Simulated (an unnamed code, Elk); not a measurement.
**Along the shortest CsI bond**

```
Cs I
1.0
     4.56670    0.00000    0.00000
     0.00000    4.56670    0.00000
     0.00000    0.00000    4.56670
Cs I
1 1
Direct
  0.00000 0.00000 0.00000
  0.50000 0.50000 0.50000
```

Atoms are numbered in the order listed.

The cell is COD entry 9008790, as deposited and not checked against the literature; nothing was relaxed.

Spin–orbit coupling is left out, though it moves levels of the heavy atoms by tenths of an eV or more.

Computed with Elk 11.2.3 with local patches, DFT, PBE, all-electron APW+lo, Dirac cores, scalar-relativistic bands.

Numerical set-up: a Γ-centred 5×5×5 k mesh, Fermi–Dirac smearing of 0.0136 eV, R·Kmax = 8 on the mean sphere radius, lmax = 10, no spin polarisation; local orbitals for empty d or f shells were added to the species files; the unnamed code's LAPW agrees with Elk's plain run of this crystal within 0.15 eV in the gap (where the two part, Elk's levels and gaps are left out).

The line runs from the nucleus of I2 to its nearest neighbour, Cs1 or a periodic image of it, 3.955 Å away.

Sphere radii: Cs 2.80, I 2.60 bohr.

The ELF can kink where the line crosses a sphere's surface.

Rows next to the minimum are withheld:

```tsv
x (Å)	density (e/Å³)	ELF
0.134	622	0.74
0.335	36.8	0.62
0.536	8.78	0.60
0.737	1.94	0.26
0.938	0.849	0.46
1.140	0.474	0.73
1.341	0.266	0.78
1.542	0.15	0.69
2.748	0.379	0.77
2.949	0.793	0.76
3.150	1.57	0.44
3.352	4.48	0.31
3.553	26.6	0.76
3.754	137	0.35
```

(1) Where is the density lowest on the line, and how low?

## Answers

(1) 0.054 e/Å³, about 2.08 Å from I2, where the ELF is 0.05.

Wall time with 2 atoms in the input: unnamed code, 10 s, on one thread of Intel Xeon 6975P-C (Granite Rapids). The hosts were shared, so the times are rough. The unnamed code was a development build.
